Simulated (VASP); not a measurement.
# TePb (Fm-3m) in VASP: single point with PBE

Aim: the single point of TePb with PBE.

Everything below comes from runs of VASP 6.6.1. Logs are shortened: lines on timing, memory, paths and dates and some standing lists are left out, and cuts for length are marked.

**Measured values to compare with.**

From a printed reference work, monograph, for a bulk crystal of TePb at 4.2 K: band gap 0.19 eV (direct).

The results are compared with them further down.

### Step 1. The cell of the first run

The structure is cubic, space group Fm-3m (No. 225). Conventional cell: a = 6.536 Å, b = 6.536 Å, c = 6.536 Å, α = 90.00°, β = 90.00°, γ = 90.00°. Within 4.3 Å of Te (site symmetry m-3m) lie 6 Pb at 3.27 Å. Within 4.3 Å of Pb (site symmetry m-3m) lie 6 Te at 3.27 Å.

### Step 2. Single point, PBE

INCAR reads:

```
SYSTEM = TePb
  PREC = Accurate
  ENCUT = 500
  EDIFF = 1E-6
  ISMEAR = 0
  SIGMA = 0.01
  LREAL = .FALSE.
  LASPH = .TRUE.
  NELM = 120
  ALGO = Normal
  ISIF = 2
  LWAVE = .FALSE.
  LCHARG = .FALSE.
  GGA = PE
  NBANDS = 17
  GGA_COMPAT = .FALSE.
```

KPOINTS reads:

```
regular mesh
0
G
  8 8 8
  0 0 0
```

POSCAR reads:

```
TePb
1.0
    0.0000000000      3.2678555508      3.2678555508
    3.2678555508      0.0000000000      3.2678555508
    3.2678555508      3.2678555508      0.0000000000
Te Pb
1 1
Direct
    0.5000000000      0.5000000000      0.5000000000
    0.0000000000      0.0000000000      0.0000000000
```

Potentials or basis: VASP PAW PBE potentials, release 64 (Te, Pb_d).

On the command line:

```
> cat potpaw_PBE.64/Te/POTCAR potpaw_PBE.64/Pb_d/POTCAR > POTCAR
> mpirun -np 1 vasp_std > vasp.out
```

OUTCAR:

```text
SYSTEM = TePb
   PREC = Accurate
   ENCUT = 500
   EDIFF = 1E-6
   ISMEAR = 0
   LREAL = .FALSE.
   LASPH = .TRUE.
   NELM = 120
   ISIF = 2
   GGA = PE

 ion  position               nearest neighbor table
   1  0.500  0.500  0.500-   2 3.27   2 3.27   2 3.27   2 3.27   2 3.27   2 3.27
   2  0.000  0.000  0.000-   1 3.27   1 3.27   1 3.27   1 3.27   1 3.27   1 3.27

  LATTYP: Found a face centered cubic cell.
 ALAT       =     6.5357111016

  Lattice vectors:

 A1 = (   0.0000000000,   3.2678555508,   3.2678555508)
 A2 = (   3.2678555508,   0.0000000000,   3.2678555508)
 A3 = (   3.2678555508,   3.2678555508,   0.0000000000)

Analysis of symmetry for initial positions (statically):
=====================================================================
 Subroutine PRICEL returns:
 Original cell was already a primitive cell.

 Routine SETGRP: Setting up the symmetry group for a
 face centered cubic supercell.

 Subroutine GETGRP returns: Found 48 space group operations
 (whereof 48 operations were pure point group operations)
 out of a pool of 48 trial point group operations.

The static configuration has the point symmetry O_h .

Analysis of symmetry for dynamics (positions and initial velocities):
=====================================================================
 Subroutine PRICEL returns:
 Original cell was already a primitive cell.

 Routine SETGRP: Setting up the symmetry group for a
 face centered cubic supercell.

 Subroutine GETGRP returns: Found 48 space group operations
 (whereof 48 operations were pure point group operations)
 out of a pool of 48 trial point group operations.

The dynamic configuration has the point symmetry O_h .

 Subroutine INISYM returns: Found 48 space group operations
 (whereof 48 operations are pure point group operations),
 and found     1 'primitive' translations

----------------------------------------------------------------------------------------

                                     Primitive cell

  volume of cell :      69.7941

  direct lattice vectors                    reciprocal lattice vectors
     0.000000000  3.267855551  3.267855551    -0.153005539  0.153005539  0.153005539
     3.267855551  0.000000000  3.267855551     0.153005539 -0.153005539  0.153005539
     3.267855551  3.267855551  0.000000000     0.153005539  0.153005539 -0.153005539

  length of vectors
     4.621445640  4.621445640  4.621445640     0.265013367  0.265013367  0.265013367

  position of ions in fractional coordinates (direct lattice)
     0.500000000  0.500000000  0.500000000
     0.000000000  0.000000000  0.000000000

  ion indices of the primitive-cell ions
   primitive index   ion index
                 1           1
                 2           2

----------------------------------------------------------------------------------------

 KPOINTS: regular mesh

Automatic generation of k-mesh.
 Grid dimensions read from file:
 generate k-points for:    8    8    8

 Generating k-lattice:

  Cartesian coordinates                     Fractional coordinates (reciprocal lattice)
    -0.019125692  0.019125692  0.019125692     0.125000000  0.000000000  0.000000000
     0.019125692 -0.019125692  0.019125692     0.000000000  0.125000000  0.000000000
     0.019125692  0.019125692 -0.019125692     0.000000000  0.000000000  0.125000000

  Length of vectors
     0.033126671  0.033126671  0.033126671

  Shift w.r.t. Gamma in fractional coordinates (k-lattice)
     0.000000000  0.000000000  0.000000000

 Subroutine IBZKPT returns following result:
 ===========================================

 Found     29 irreducible k-points:

 Following reciprocal coordinates:
            Coordinates               Weight
  0.000000  0.000000  0.000000      1.000000
  0.125000  0.000000  0.000000      8.000000
  0.250000  0.000000  0.000000      8.000000
  0.375000  0.000000  0.000000      8.000000
  0.500000  0.000000  0.000000      4.000000
  0.125000  0.125000  0.000000      6.000000
[... 16 lines left out ...]
  0.500000  0.250000  0.125000     48.000000
 -0.375000  0.250000  0.125000     24.000000
 [... further k-points ...]
   k-points           NKPTS =     29   k-points in BZ     NKDIM =     29   number of bands    NBANDS=     17
   number of dos      NEDOS =    301   number of ions     NIONS =      2
   total plane-waves  NPLWV =  46656
   dimension x,y,z NGX =    36 NGY =   36 NGZ =   36
   dimension x,y,z NGXF=    72 NGYF=   72 NGZF=   72
   ions per type =               1   1
   NGX,Y,Z   is equivalent  to a cutoff of  12.95, 12.95, 12.95 a.u.
   NGXF,Y,Z  is equivalent  to a cutoff of  25.90, 25.90, 25.90 a.u.
 SYSTEM =  TePb
   PREC   = accura    normal or accurate (medium, high low for compatibility)
   ISTART =      0    job   : 0-new  1-cont  2-samecut
   ICHARG =      2    charge: 1-file 2-atom 10-const
   ISPIN  =      1    spin polarized calculation?
   LNONCOLLINEAR =      F non collinear calculations
   LSORBIT =      F    spin-orbit coupling
   LASPH  =      T    aspherical Exc in radial PAW
   ENCUT  =  500.0 eV  36.75 Ry    6.06 a.u.   8.43  8.43  8.43*2*pi/ulx,y,z
   NELM   =    120;   NELMIN=  2; NELMDL= -5     # of ELM steps
   EDIFF  = 0.1E-05   stopping-criterion for ELM
   LREAL  =      F    real-space projection
   EDIFFG = 0.1E-04   stopping-criterion for IOM
   NSW    =      0    number of steps for IOM
   IBRION =     -1    ionic relax: 0-MD 1-quasi-New 2-CG
   NFREE  =      0    steps in history (QN), initial steepest desc. (CG)
   ISIF   =      2    stress and relaxation
   ISYM   =      2    0-nonsym 1-usesym 2-fastsym
   POTIM  = 0.5000    time-step for ionic-motion
   TEBEG  =    0.0;   TEEND  =   0.0 temperature during run
   PSTRESS=    0.0 pullay stress
   NELECT =      20.0000    total number of electrons
   NUPDOWN=      -1.0000    fix difference up-down
   EMIN   =  10.00;   EMAX   =-10.00  energy-range for DOS
   EFERMI =   0.00;   METHOD = LEGACY
   ISMEAR =     0;   SIGMA  =   0.01  broadening in eV -4-tet -1-fermi 0-gaus
   EFERMI_NEDOS =   21; number of points for ismear=-14 and -15
   IALGO  =     38    algorithm
   IMIX   =      4    mixing-type and parameters
     AMIX     =   0.40;   BMIX     =  1.00
     AMIX_MAG =   1.60;   BMIX_MAG =  1.00
  volume/ion in A,a.u.               =      34.90       235.50
  Fermi-wavevector in a.u.,A,eV,Ry     =   1.079308  2.039596 15.849499  1.164905
  Thomas-Fermi vector in A             =   2.215269
   LORBIT       =      0    0 simple, 1 ext, 2 COOP (PROOUT), +10 PAW based schemes
   GGA     = PE    functional components
   LHFCALC =     F    Hartree Fock is set to
   AEXX    =    0.0000 exact exchange contribution
   IVDW    =     0    specifies the selected vdW correction
   LEPSILON=     F    determine dielectric tensor
   LRPA    =     F    only Hartree local field effects (RPA)
 non-spin polarized calculation
 Gauss-broadening in eV      SIGMA  =   0.01
  energy-cutoff  :      500.00
  volume of cell :       69.79
 maximum number of plane-waves:      1807
 NGX is ok and might be reduce to    36
   NGX = 17   NGY = 17   NGZ = 17

 number of electron      20.0000002 magnetization

 Free energy of the ion-electron system (eV)
  ---------------------------------------------------
  ext. energy  EPLUGINS =         0.00000000
  ---------------------------------------------------
  free energy    TOTEN  =        -7.52095863 eV

  energy without entropy =       -7.52095863  energy(sigma->0) =       -7.52095863

 E-fermi :   5.2819     XC(G=0):  -9.1478

 val. band max:        5.1866044332   @ k =   0.5000   0.0000   0.0000
 cond. band min:       5.9906889292   @ k =   0.5000   0.0000   0.0000
 fundamental gap:      0.8040844961
 Fermi energy:         5.2819385069

 k-point     1 :       0.0000    0.0000    0.0000
  band No.  band energies     occupation
      1     -11.4772      2.00000
      2     -11.4772      2.00000
      3     -11.4706      2.00000
      4     -11.4706      2.00000
      5     -11.4706      2.00000
      6      -6.5498      2.00000
[... 9 lines left out ...]
     16      11.0660      0.00000
     17      12.6587      0.00000

 k-point     2 :       0.1250    0.0000    0.0000
  band No.  band energies     occupation
      1     -11.4788      2.00000
      2     -11.4788      2.00000
      3     -11.4702      2.00000
      4     -11.4686      2.00000
      5     -11.4686      2.00000
      6      -6.4223      2.00000
[... 9 lines left out ...]
     16      11.3508      0.00000
     17      13.5733      0.00000

 k-point     3 :       0.2500    0.0000    0.0000
  band No.  band energies     occupation
      1     -11.4832      2.00000
      2     -11.4832      2.00000
      3     -11.4693      2.00000
      4     -11.4633      2.00000
      5     -11.4633      2.00000
      6      -6.0567      2.00000
[... 9 lines left out ...]
     16      12.1299      0.00000
     17      15.3524      0.00000

 k-point     4 :       0.3750    0.0000    0.0000
  band No.  band energies     occupation
      1     -11.4879      2.00000
      2     -11.4879      2.00000
      3     -11.4685      2.00000
      4     -11.4577      2.00000
      5     -11.4577      2.00000
      6      -5.5355      2.00000
[... 9 lines left out ...]
     16      13.3243      0.00000
     17      15.7591      0.00000

 k-point     5 :       0.5000    0.0000    0.0000
  band No.  band energies     occupation
      1     -11.4898      2.00000
      2     -11.4898      2.00000
      3     -11.4682      2.00000
      4     -11.4553      2.00000
      5     -11.4553      2.00000
      6      -5.2030      2.00000
[... 9 lines left out ...]
     16      14.4441      0.00000
     17      14.4441      0.00000

 k-point     6 :       0.1250    0.1250    0.0000
  band No.  band energies     occupation
      1     -11.4825      2.00000
      2     -11.4758      2.00000
      3     -11.4718      2.00000
      4     -11.4674      2.00000
      5     -11.4674      2.00000
      6      -6.3802      2.00000
[... 9 lines left out ...]
     16      11.8381      0.00000
     17      13.0022      0.00000

 k-point     7 :       0.2500    0.1250    0.0000
  band No.  band energies     occupation
      1     -11.4884      2.00000
      2     -11.4772      2.00000
      3     -11.4717      2.00000
      4     -11.4639      2.00000
      5     -11.4624      2.00000
      6      -6.0955      2.00000
[... 9 lines left out ...]
     16      12.6714      0.00000
     17      14.1014      0.00000

 k-point     8 :       0.3750    0.1250    0.0000
  band No.  band energies     occupation
      1     -11.4935      2.00000
      2     -11.4818      2.00000
      3     -11.4694      2.00000
      4     -11.4602      2.00000
      5     -11.4568      2.00000
      6      -5.6237      2.00000
[... 9 lines left out ...]
     16      13.8314      0.00000
     17      15.4222      0.00000
[... 203 lines left out ...]
      1     -11.5225      2.00000
      2     -11.4765      2.00000
      3     -11.4703      2.00000
      4     -11.4505      2.00000
      5     -11.4496      2.00000
      6      -5.0305      2.00000
[... 9 lines left out ...]
     16      15.4320      0.00000
     17      15.8036      0.00000

 k-point    20 :      -0.3750    0.3750    0.0000
  band No.  band energies     occupation
      1     -11.5155      2.00000
      2     -11.4757      2.00000
      3     -11.4710      2.00000
      4     -11.4541      2.00000
      5     -11.4511      2.00000
      6      -4.8992      2.00000
[... 9 lines left out ...]
     16      14.2788      0.00000
     17      16.0355      0.00000

 k-point    21 :       0.5000    0.5000    0.0000
  band No.  band energies     occupation
      1     -11.5287      2.00000
      2     -11.4789      2.00000
      3     -11.4675      2.00000
      4     -11.4480      2.00000
      5     -11.4480      2.00000
      6      -4.9877      2.00000
[... 9 lines left out ...]
     16      15.9104      0.00000
     17      16.1719      0.00000

 k-point    22 :       0.3750    0.2500    0.1250
  band No.  band energies     occupation
      1     -11.4953      2.00000
      2     -11.4781      2.00000
      3     -11.4714      2.00000
      4     -11.4599      2.00000
      5     -11.4586      2.00000
      6      -5.7579      2.00000
[... 9 lines left out ...]
     16      13.7984      0.00000
     17      14.1736      0.00000

 k-point    23 :       0.5000    0.2500    0.1250
  band No.  band energies     occupation
      1     -11.4998      2.00000
      2     -11.4817      2.00000
      3     -11.4681      2.00000
      4     -11.4585      2.00000
      5     -11.4551      2.00000
      6      -5.2996      2.00000
[... 9 lines left out ...]
     16      14.1025      0.00000
     17      15.1562      0.00000

 k-point    24 :      -0.3750    0.2500    0.1250
  band No.  band energies     occupation
      1     -11.5012      2.00000
      2     -11.4837      2.00000
      3     -11.4650      2.00000
      4     -11.4601      2.00000
      5     -11.4532      2.00000
      6      -5.0312      2.00000
[... 9 lines left out ...]
     16      14.9774      0.00000
     17      15.2652      0.00000

 [... further k-points ...]

------------------------ aborting loop because EDIFF is reached ----------------------------------------

  FORCE on cell =-STRESS in cart. coord.  units (eV):
  Direction    XX          YY          ZZ          XY          YZ          ZX
  --------------------------------------------------------------------------------------
  -------------------------------------------------------------------------------------
  Total        0.2443073      0.2443073      0.2443073     -0.0000000     -0.0000000      0.0000000
  in kB        5.6082653      5.6082653      5.6082653     -0.0000000     -0.0000000      0.0000000
  external PRESSURE =       5.6082653 kB  Pullay stress =       0.0000000 kB

 VOLUME and BASIS-vectors are now :
 -----------------------------------------------------------------------------
  energy-cutoff  :      500.00
  volume of cell :       69.79
      direct lattice vectors                 reciprocal lattice vectors
     0.000000000  3.267855551  3.267855551    -0.153005539  0.153005539  0.153005539
     3.267855551  0.000000000  3.267855551     0.153005539 -0.153005539  0.153005539
     3.267855551  3.267855551  0.000000000     0.153005539  0.153005539 -0.153005539

 POSITION                                       TOTAL-FORCE (eV/Angst)
 -----------------------------------------------------------------------------------
      3.26786      3.26786      3.26786         0.000000      0.000000      0.000000
      0.00000      0.00000      0.00000         0.000000      0.000000      0.000000
 -----------------------------------------------------------------------------------
    total drift:                               -0.000000      0.000000      0.000000

  FREE ENERGIE OF THE ION-ELECTRON SYSTEM (eV)
  ---------------------------------------------------
  free  energy   TOTEN  =        -7.5209586268 eV

  energy  without entropy=       -7.5209586268  energy(sigma->0) =       -7.52095863
```

Wall time 27 s (1 thread of AMD EPYC 7R13 (Zen 3), shared host); peak memory 0.19 GiB.

Results:

```yaml
Free_energy: -7.5210 eV
Pressure: 0.6 GPa
Band_gap_on_the_k_mesh: 0.80 eV
```

Caveat: spin-orbit coupling is left out, which moves the levels of the heavy elements.

### Step 3. Comparison with measurements

Step 2. Measured gap of TePb: 0.19 eV (direct; 4.2 K; a printed reference work, monograph). This calculation gives 0.80 eV (+0.61 eV). Spin-orbit coupling on Pb, Te is left out. The value is that of PBE on a finite k mesh, which can miss the band edges, without temperature or zero-point motion.
